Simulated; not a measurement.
The system is WS2, a slab with vacuum.

```
W S
1.0
     3.18321    0.00000    0.00000
    -1.59160    2.75674    0.00000
     0.00000    0.00000   23.66876
W S
2 4
Direct
  0.66667 0.33333 0.36268
  0.33333 0.66667 0.63732
  0.66667 0.33333 0.70318
  0.33333 0.66667 0.42856
  0.66667 0.33333 0.57144
  0.33333 0.66667 0.29682
```

Base run:

| Quantity | Value |
| --- | --- |
| Program | unnamed code |
| Functional | PBEsol |
| Potentials or basis | all-electron LAPW, scalar-relativistic |
| Cutoff | 283 eV |
| Density cutoff | 1134 eV |
| Basis error allowed | 0.001 eV/atom |
| k mesh | 10 × 10 × 2 |
| Occupations | fermi-dirac, width 0.05 eV |
| Spin | no spin polarisation |

Its results: band gap on the k mesh 1.65 eV, indirect (least direct gap 2.12 eV); largest force 0.113 eV/Å.

Task: The run is repeated on the same cell with these changes: functional from PBEsol to r2SCAN; basis error allowed from 0.001 eV/atom to 0.002 eV/atom. What comes out?

Result: Band gap on the k mesh 1.76 eV, indirect (least direct gap 2.25 eV); largest force 0.009 eV/Å.

Caveats: spin-orbit coupling is left out, which moves the levels of the heavy elements.

A k mesh can miss the band edges.

Not every run made on this cell is shown here.

Wall times with 6 atoms in the input: PBEsol single point, 38 s on 4 threads of Intel Xeon Platinum 8259CL (Skylake/Cascade Lake); r2SCAN band structure, 61 s on 4 threads of Arm Neoverse V1. This isn't a like-for-like benchmark. The hosts were shared with other jobs. The program was a development build.
